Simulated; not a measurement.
# ScFe2: levels along high-symmetry lines

```yaml
crystal:
  lattice:
    - [0.00000, 3.51950, 3.51950]
    - [3.51950, 0.00000, 3.51950]
    - [3.51950, 3.51950, 0.00000]
  atoms:
    - { symbol: Sc, position: [0.50000, 0.50000, 0.50000] }
    - { symbol: Sc, position: [0.75000, 0.75000, 0.75000] }
    - { symbol: Fe, position: [0.12500, 0.12500, 0.12500] }
    - { symbol: Fe, position: [0.62500, 0.12500, 0.12500] }
    - { symbol: Fe, position: [0.12500, 0.12500, 0.62500] }
    - { symbol: Fe, position: [0.12500, 0.62500, 0.12500] }
```

Atom numbers follow the list: Sc1, Sc2, Fe3, Fe4, Fe5, Fe6.

The cell comes from COD entry 1523284, which wasn't checked; take it as a given geometry.

Other magnetic orders may lie lower; this is the state that the run reached.

Method: DFT, PBE, all-electron LAPW, scalar-relativistic.

Numerical set-up: a Γ-centred 7×7×7 k mesh, Fermi–Dirac smearing of 0.05 eV, basis error target 0.5 meV/atom, spin-polarised from start moments Fe3 3, Fe4 3, Fe5 3, Fe6 3 μB, ending with a cell moment of 5.66 μB.

Points in fractions of the reciprocal vectors of this cell: Γ (0, 0, 0), X (0.5, 0, 0.5), U (0.625, 0.25, 0.625), K (0.375, 0.375, 0.75), L (0.5, 0.5, 0.5), W (0.5, 0.25, 0.75). The path joins them by straight lines in the order Γ–X–U–K–Γ–L–W–X; legs that retrace an earlier one aren't tabulated. Energies are in eV from the Fermi level.

(1) Metal or insulator at this level of theory?

(2) Tabulate bands 42 to 49 of the spin-down channel, counted from the lowest band of the run, along the path.

Answers

(1) No gap opens: metallic or semimetallic.

(2) 
```
k (1/Å)  point  band 42  band 43  band 44  band 45  band 46  band 47  band 48  band 49
   0.00      Γ    -0.38    -0.03    -0.03    -0.03     0.75     0.75     0.75     1.00
   0.22           -0.37    -0.34    -0.18    -0.18     0.71     0.76     0.76     0.90
   0.45           -0.60    -0.55    -0.49    -0.49    -0.11     0.50     0.50     0.95
   0.67           -0.99    -0.76    -0.76    -0.73    -0.69     0.06     0.06     0.95
   0.89      X    -0.91    -0.85    -0.85    -0.60    -0.60    -0.34    -0.34     1.06
   0.97           -0.91    -0.85    -0.83    -0.59    -0.57    -0.33    -0.32     0.96
   1.05           -0.89    -0.87    -0.77    -0.57    -0.52    -0.29    -0.25     0.83
   1.13           -0.89    -0.85    -0.73    -0.54    -0.47    -0.22    -0.14     0.72
   1.21      U    -0.93    -0.78    -0.72    -0.49    -0.45    -0.12    -0.01     0.64
   1.34           -0.88    -0.82    -0.67    -0.51    -0.41    -0.07     0.09     0.59
   1.48           -0.84    -0.83    -0.65    -0.55    -0.35    -0.08     0.18     0.52
   1.62           -0.88    -0.82    -0.67    -0.51    -0.41    -0.07     0.09     0.59
   1.75      K    -0.93    -0.78    -0.72    -0.49    -0.45    -0.12    -0.01     0.64
   1.99           -0.99    -0.93    -0.63    -0.50    -0.34     0.30     0.46     0.57
   2.23           -0.73    -0.66    -0.45    -0.32    -0.15     0.70     0.74     0.79
   2.46           -0.36    -0.33    -0.24    -0.18     0.62     0.80     0.82     0.90
   2.70      Γ    -0.38    -0.03    -0.03    -0.03     0.75     0.75     0.75     1.00
   2.89           -0.41    -0.25    -0.15    -0.15     0.71     0.80     0.80     1.00
   3.09           -0.58    -0.58    -0.30    -0.30     0.07     0.86     0.86     1.03
   3.28           -0.79    -0.79    -0.60    -0.47    -0.47     0.89     0.89     1.01
   3.47      L    -0.94    -0.89    -0.89    -0.65    -0.65     0.91     0.91     1.00
   3.63           -0.91    -0.83    -0.76    -0.69    -0.66     0.72     0.79     0.81
   3.79           -0.88    -0.77    -0.70    -0.67    -0.56     0.32     0.52     0.62
   3.95           -0.84    -0.83    -0.65    -0.55    -0.35    -0.08     0.18     0.52
   4.11      W    -0.99    -0.70    -0.70    -0.35    -0.35    -0.12    -0.12     0.51
   4.22           -0.98    -0.72    -0.72    -0.40    -0.40    -0.15    -0.15     0.58
   4.33           -0.95    -0.77    -0.77    -0.49    -0.49    -0.23    -0.23     0.73
   4.44           -0.92    -0.83    -0.83    -0.57    -0.57    -0.31    -0.31     0.91
   4.55      X    -0.91    -0.85    -0.85    -0.60    -0.60    -0.34    -0.34     1.06
```

Run time: the run behind this (6 atoms in its input) took 76 s on 2 threads (processor not recorded). The program was a development build.
